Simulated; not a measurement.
# CuI (P1): reference runs

Reference runs on CuI: the cell as given.

All numbers are computed with an electronic-structure code; they aren't measurements. Logs are shortened: lines on timing, memory, paths and dates and some standing lists are left out, and cuts for length are marked.

### Step 1. The cell of the first run

The typed cell holds 2 atoms: a = 4.324 Å, b = 4.257 Å, c = 4.363 Å, α = 57.97°, β = 57.82°, γ = 61.91°.

### Step 2. Single point, PBE (cell sheared at random, sigma 0.03, atoms nudged by 0.01 Å)

The input, input.yaml:

```yaml
crystal:
  lattice:
    - [0.00199432, 3.1702893, 2.94025877]
    - [3.10752197, 0.03345861, 2.90879448]
    - [3.06908864, 3.10039169, 0.07189193]
  atoms:
    - { symbol: Cu, position: [0.74978535, 0.74835693, 0.75072882] }
    - { symbol: I, position: [0.00021465, 0.00164307, 0.99927118] }
kpoints:
  mp_grid: { grid: [8, 8, 8] }
scf:
  occupations: { method: fermi_dirac, width: 0.05 }
hamiltonian:
  xc: pbe
  pseudopotentials: { kind: all_electron, lapw: { basis_error: 0.001 } }
output:
  forces: true
  stress: true
  eigenvalues: true
  populations: true
```

Potentials or basis: all-electron LAPW, scalar-relativistic.

The run is started by

```bash
> dft run input.yaml --threads 2 --pin off --max-ram 6144MiB --backend cpu --events-out ev --progress --plain --runs-dir out
```

Log:

```text
Warning: RAYON_NUM_THREADS=2 ignored (pool sized by the plan → 2); use --threads N
Cu: projections on atomic orbitals take those of the free atom 1s2 2s2 2p6 3s2 3p6 3d10 4s1, of charge +0.00 (hamiltonian.pseudopotentials.projection_atoms)
I: projections on atomic orbitals take those of the free atom 1s2 2s2 2p6 3s2 3p6 3d10 4s2 4p6 4d10 5s2 5p5, of charge +0.00 (hamiltonian.pseudopotentials.projection_atoms)
LAPW: plane waves up to 8.805 Å⁻¹, error target 1.0e-3 eV per atom; small_component_spin mean_spin; Cu in spheres of 1.277 Å, 19 of its electrons in bands, Dirac shells []; I in spheres of 1.303 Å, 25 of its electrons in bands, Dirac shells [] (how accurate: hamiltonian.pseudopotentials.lapw.basis_error, Limitations)
Engine: dft, x86_64-unknown-linux-gnu
Pseudopotentials: kind: all_electron
Pseudopotential: Cu, LAPW, valence charge 19, lapw/all_electron/scalar/gaussian/Cu, Koelling and Harmon's equation, gaussian nucleus
Pseudopotential: I, LAPW, valence charge 25, lapw/all_electron/scalar/gaussian/I, Koelling and Harmon's equation, gaussian nucleus
Functional definition: PBE
  parameter kappa = 0.804
  parameter beta = 0.06672455060314922
  exchange = pbe_x(kappa = kappa, mu = beta*pi^2/3)
  correlation = pbe_c(beta = beta)
Crystal: 2 atoms, lattice volume = 55.602 Å³
Basis set: ecut = 295.37660529507315 eV, 631 PW (Γ), FFT grids on a1−a3, a2−a3, a2, exchange–correlation at level 2
Bands: 27, of which v1, the nominal top of the filled ones, is band 22 counted from 1 (21 counted from 0)
Symmetry: 1 space group operations
Space group: P1 (ITA 1), of the structure as read, at distance tolerance 3.8e-5 Å
k-points: 260 of 512 (time reversal used)
Non-local potential: Cu, projectors of the file, none
Non-local potential: I, projectors of the file, none
Initial density: superposition of atomic densities (chi_scale 0.1, normalization cell, long waves kept (reshape's long-wave potential 0.00 eV rms))
Initial wavefunctions: plane waves of lowest kinetic energy (no species holds an atomic orbital)
Functional: x = pbe(κ = 0.804, μ = 0.2195149727645171), c = pbe(β = 0.06672455060314922)
iter 1 solved again at ethr=3.56e-4 eV; its pass at ethr=1.00e-1 eV (dr2=1.57e-1 eV) is discarded
SCF iter   1: F=—  HF=-238676.654312 eV  |F-HF|=—  |Δ(HF+E_count)|=         —  Δρ=1.72e-2  dr2=1.58e-1  ethr=3.56e-4  ⟨swp⟩=2.7  Hψ=47431  notcnv=0
preconditioner: auto → none  [insulator: Δε(μ)=0.402 eV  Ē_g=9.193 eV  σ=0.050 eV  W_gap=0.96  n_scr=14 (ndim 8)  ℏωp=21.1 eV  f_vac=0.205  D(μ)=0.00/eV (n_scr^D=0)  ε∞_Penn≈6.3]
SCF iter   2: F=—  HF=-238677.066420 eV  |F-HF|=—  |Δ(HF+E_count)|=   4.12e-1  Δρ=1.48e-2  dr2=2.38e-1  ethr=3.56e-4  ⟨swp⟩=3.0  Hψ=24031  notcnv=0
SCF iter   3: F=—  HF=-238676.506016 eV  |F-HF|=—  |Δ(HF+E_count)|=   5.60e-1  Δρ=7.22e-3  dr2=4.83e-2  ethr=3.56e-4  ⟨swp⟩=3.0  Hψ=22386  notcnv=0
SCF iter   4: F=—  HF=-238676.450505 eV  |F-HF|=—  |Δ(HF+E_count)|=   5.55e-2  Δρ=3.16e-3  dr2=8.34e-3  ethr=1.10e-4  ⟨swp⟩=3.0  Hψ=22546  notcnv=0
SCF iter   5: F=—  HF=-238676.441584 eV  |F-HF|=—  |Δ(HF+E_count)|=         —  Δρ=1.32e-3  dr2=1.46e-3  ethr=1.89e-5  ⟨swp⟩=2.0  Hψ=19957  notcnv=0
the basis was enlarged: its passes take 110.1 KiB over the memory plan, 2 of 2 planned eigensolver slots
iter 6 solved again at ethr=1.02e-7 eV; its pass at ethr=3.32e-6 eV (dr2=4.51e-5 eV) is discarded
SCF iter   6: F=—  HF=-238676.439597 eV  |F-HF|=—  |Δ(HF+E_count)|=   1.99e-3  Δρ=2.12e-4  dr2=4.48e-5  ethr=1.02e-7  ⟨swp⟩=2.0  Hψ=34851  notcnv=0
SCF iter   7: F=—  HF=-238676.439553 eV  |F-HF|=—  |Δ(HF+E_count)|=   4.46e-5  Δρ=2.71e-5  dr2=4.96e-7  ethr=1.02e-7  ⟨swp⟩=2.1  Hψ=19989  notcnv=0
SCF iter   8: F=-238676.439552 eV  HF=-238676.439552 eV  |F-HF|=3.93e-9  |Δ(HF+E_count)|=   6.75e-7  Δρ=3.74e-6  dr2=9.96e-9  ethr=1.13e-9  ⟨swp⟩=3.0  Hψ=21610  notcnv=0
SCF 1 converged in 8 iterations: F = -238676.439552 eV  dr2 = 9.96e-9
SCF converged after 8 iterations
Free energy (F): -238676.439552 eV
Harris-Foulkes:  -238676.439552 eV  (|F-HF|=3.93e-9)
Internal energy: -238676.439552 eV  (E = F + TS)
E sigma→0 (E₀):  -238676.439552 eV
Entropy (-TS):   -0.000000 eV (-0.000 meV/atom)
Fermi energy:    9.929358 eV
--- Per-component energies (eV) ---
  E_band       = -1840.525929
  E_kinetic    = 250752.083460
  E_xc         = -6782.019131
  E_electrostatic = -482646.503881  (all electrons and nuclei)
  E_smearing   = -0.000000  (= −TS)
  E_closure    = 0.000000  (closes the sum)
  E_atoms      = -238670.910979  (free atoms, spherical and without spin; not in F)
  Σ components = -238676.439552   (vs F -238676.439552, Δ=0.00e0)
  Basis errors (estimates in eV, not in F): energy 4.5e-4 per atom: plane waves 4.0e-4 (2.4e-4 summed), levels above the bands 9.0e-72, relativity 3.3e-8, radial functions 4.6e-5, core shells 1.6e-8; eigenvalues (radial functions only) 7.6e-7; not estimated: angular momenta, meshes, grids; target (lapw.basis_error) 1.0e-3; muffin-tin radii Cu 1.277 Å, I 1.303 Å
--- Forces (eV/Å), atoms counted from 1 ---
  atom   1  Cu     0.13301395     0.04522449    -0.01870017
  atom   2  I     -0.13301667    -0.04522511     0.01870058
  max |Σ_I F_I| component: 2.72e-6 eV/Å
--- Stress (GPa, compression-positive) ---
        0.166248       0.322565      -0.463431
        0.322565      -0.010925      -1.259093
       -0.463431      -1.259093       1.207165
  P = ⅓ Tr σ = 0.4542 GPa (4.542 kbar)
--- Band table (eV; the first three rows and the last of 260) ---
  k-point 0: bands = ["-166.6338", "-113.6302", "-113.6280", "-113.6181", "-102.1630", "-59.5840", "-59.5757", "-59.5737", "-36.4259", "-36.4209", "-36.4171", "-36.4155", "-36.4082", "-4.7121", "5.6430", "5.6629", "5.7290", "7.4395", "7.4978", "9.2473", "9.2751", "9.3914", "10.4348", "14.0327", "14.1786", "14.5135", "17.4813"]
  k-point 1: bands = ["-166.6338", "-113.6302", "-113.6280", "-113.6181", "-102.1630", "-59.5840", "-59.5757", "-59.5737", "-36.4259", "-36.4208", "-36.4170", "-36.4155", "-36.4082", "-4.6331", "5.3831", "5.6354", "5.7204", "7.4350", "7.4870", "8.7257", "9.1272", "9.2059", "11.1071", "14.1775", "14.3489", "14.4584", "17.8941"]
  k-point 2: bands = ["-166.6338", "-113.6302", "-113.6280", "-113.6181", "-102.1630", "-59.5840", "-59.5757", "-59.5737", "-36.4259", "-36.4208", "-36.4168", "-36.4153", "-36.4082", "-4.4302", "4.6722", "5.6049", "5.7559", "7.4409", "7.4724", "8.0698", "8.8517", "8.9493", "11.4917", "14.5180", "14.6562", "15.1398", "17.7512"]
  k-point 259: bands = ["-166.6338", "-113.6302", "-113.6280", "-113.6181", "-102.1630", "-59.5840", "-59.5757", "-59.5737", "-36.4258", "-36.4207", "-36.4169", "-36.4153", "-36.4082", "-4.1879", "3.7389", "5.5945", "5.7987", "7.4946", "7.5005", "7.5556", "8.5745", "8.7372", "11.4787", "14.4801", "15.2664", "16.7189", "18.3792"]
--- Löwdin populations: 2 sites ---
  site symbol       q [e]
     0     Cu     28.5511
     1      I     53.2757
  spilling = 0.002113 (of n_electrons = 82.000000)
```

It took 34 s on 2 threads of INTEL XEON PLATINUM 8581C at 2.30GHz (Emerald Rapids), shared host; peak memory 0.93 GiB.

What came out:

* Free energy: -238676.4396 eV
* Pressure: 0.5 GPa
* Largest force: 0.142 eV/Å
* Band gap on the k mesh: 1.04 eV, direct
* Loewdin charges: Cu +0.45; I -0.28 e

Forces in eV/Å, atoms in the order of the input:
```
Cu   0.133  0.045 -0.019
I   -0.133 -0.045  0.019
```

Caveat: the atomic charges don't sum to the cell's charge; spin-orbit coupling is left out, which moves the levels of the heavy elements.
